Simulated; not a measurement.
**Debugging a calculation of ScAl2**

The input below was meant for crystalline ScAl2, with r2SCAN, plane waves and PAW.

```yaml
crystal:
  lattice:
    - [0.0, 3.7776526849, 3.7776526849]
    - [3.7776526849, 0.0, 3.7776526849]
    - [3.7776526849, 3.7776526849, 0.0]
  atoms:
    - { symbol: Sc, position: [0.5344968044, 0.4729434045, 0.4856764082] }
    - { symbol: Sc, position: [0.7748283946, 0.763475739, 0.7095597109] }
    - { symbol: Al, position: [0.1383327023, 0.1022473474, 0.1258479647] }
    - { symbol: Al, position: [0.6525124074, 0.1251003603, 0.1712215993] }
    - { symbol: Al, position: [0.1782310033, 0.6301630641, 0.1232250499] }
    - { symbol: Al, position: [0.1165045951, 0.1687079172, 0.5914234357] }
basis:
  ecutwfc: 500
kpoints:
  mp_grid: { grid: [6, 6, 6] }
hamiltonian:
  xc: r2scan
scf:
  occupations: { method: gaussian, width: 0.1 }
output:
  forces: true
  stress: true
  eigenvalues: true
relax:
  adjacent_minimum: "off"
  f_tol: 0.005
  max_steps: 3
  cell: { stress_tol: 0.05 }
```

Command:

```bash
dft run input.yaml --threads 1 --pin off --max-ram 2560MiB --backend cpu --events-out ev --progress --plain --runs-dir out
```

From the log (HF is the Harris–Foulkes energy, dr2 the density residual in eV):

```text
PAW frozen core: Sc, regenerated for the run's functional (the file was generated under x = pbe(κ = 0.804, μ = 0.2195), c = pbe(β = 0.0667))
PAW frozen core: Al, regenerated for the run's functional (the file was generated under x = pbe(κ = 0.804, μ = 0.2195), c = pbe(β = 0.0667))
Initial density: superposition of atomic densities, corrected by the library's trained network
SCF iter   1: HF=-6444.991348 eV  Δρ=9.18e-3  dr2=1.28e-1  dr2_τ=3.56e-2
SCF iter   2: HF=-6445.050781 eV  Δρ=3.08e-3  dr2=1.20e-2  dr2_τ=1.06e-3
SCF iter   3: HF=-6445.049682 eV  Δρ=1.26e-3  dr2=1.58e-3  dr2_τ=9.10e-5
SCF iter   4: HF=-6445.049889 eV  Δρ=2.73e-4  dr2=9.01e-5  dr2_τ=1.05e-6
   ...
SCF 1 converged in 8 iterations: F = -6445.049887 eV  dr2 = 4.77e-9
relax step   1: F+E_penalty+E_count = -6445.04988686 eV  Δ(F+E_penalty+E_count) = +0.000e0 eV  max|allowed force component| = 2.356e0 eV/Å  Δτ_max = 0.0000 Å  P = +3.949 GPa  Ω = 107.819 Å³  (8 SCF iters, dr2 threshold 1.00e-7 eV, accepted)
Crystal: 6 atoms, lattice volume = 104.672 Å³
Basis set: ecut = 500 eV, 2699 PW (Γ), exchange–correlation on 160×160×160 points (64 copies of the dense FFT grid, shifted against one another)
Initial density: handed on by an earlier stage of this run
SCF 2 converged in 9 iterations: F = -6445.957985 eV  dr2 = 1.66e-7
relax step   2: F+E_penalty+E_count = -6445.95798460 eV  Δ(F+E_penalty+E_count) = -9.081e-1 eV  max|allowed force component| = 6.252e-1 eV/Å  Δτ_max = 0.1988 Å  P = +3.300 GPa  Ω = 104.672 Å³  energy of the carried Pulay correction = +8.209e-4 eV  (9 SCF iters, dr2 threshold 6.00e-7 eV, accepted)
Crystal: 6 atoms, lattice volume = 108.158 Å³
SCF iter  10: HF=-6446.075927 eV  Δρ=8.29e-7  dr2=7.18e-10  dr2_τ=4.00e-11
SCF iter  11: HF=-6446.075927 eV  Δρ=2.27e-7  dr2=7.19e-11  dr2_τ=3.26e-12
SCF iter  12: F=-6446.075927 eV  HF=-6446.075927 eV  Δρ=7.21e-8  dr2=3.34e-12  dr2_τ=4.02e-13
SCF 3 converged in 12 iterations: F = -6446.075927 eV  dr2 = 3.34e-12
relax step   3: F+E_penalty+E_count = -6446.07592710 eV  Δ(F+E_penalty+E_count) = -1.179e-1 eV  max|allowed force component| = 9.606e-3 eV/Å  Δτ_max = 0.0932 Å  P = -0.258 GPa  Ω = 108.158 Å³  energy of the carried Pulay correction = -8.680e-5 eV  (12 SCF iters, accepted)
Step failed. What follows is not a result of the run: it is the report of the last solve that finished, which converged after 12 SCF iterations.
Free energy (F): -6446.075927 eV
E sigma→0 (E₀):  -6446.068742 eV
Entropy (-TS):   -0.014370 eV (-2.395 meV/atom)
Fermi energy:    9.018617 eV
--- Forces (eV/Å), atoms counted from 1 ---
  atom   1  Sc    -0.00157214     0.00441793    -0.00300392
  atom   2  Sc     0.00124342    -0.00153623     0.00053838
  atom   3  Al     0.00567343     0.00218620     0.00867503
  atom   4  Al    -0.00396662    -0.00960625    -0.00118854
  atom   5  Al     0.00024963    -0.00198948    -0.00599149
  atom   6  Al    -0.00162820     0.00652803     0.00096655
--- Stress (GPa, compression-positive) ---
       -0.059060       0.072483      -0.041107
        0.072483      -0.234079       0.016419
       -0.041107       0.016419      -0.603668
  P = ⅓ Tr σ = -0.2989 GPa (-2.989 kbar)
```

Question: What is the cause?
A. A relaxation cut at too few steps
B. Too few SCF iterations allowed
C. A cutoff far under the potentials' need
D. An SCF threshold too tight for the iterations allowed
E. Starting moments without spin polarisation

Answer: A. Forces or stress still stood over their tolerances at the last step allowed. The cure is more steps.

Mended input, as a difference:

```diff
 relax:
-  max_steps: 3
+  max_steps: 100
```

Result of the mended run: a pressure of -0.01 GPa, a largest force of 0.001 eV/Å, no gap.

The mended run took 9 min on 1 thread of Intel(R) Xeon(R) Processor @ 2.50GHz (Skylake/Cascade Lake) (shared host), peak memory 0.79 GiB.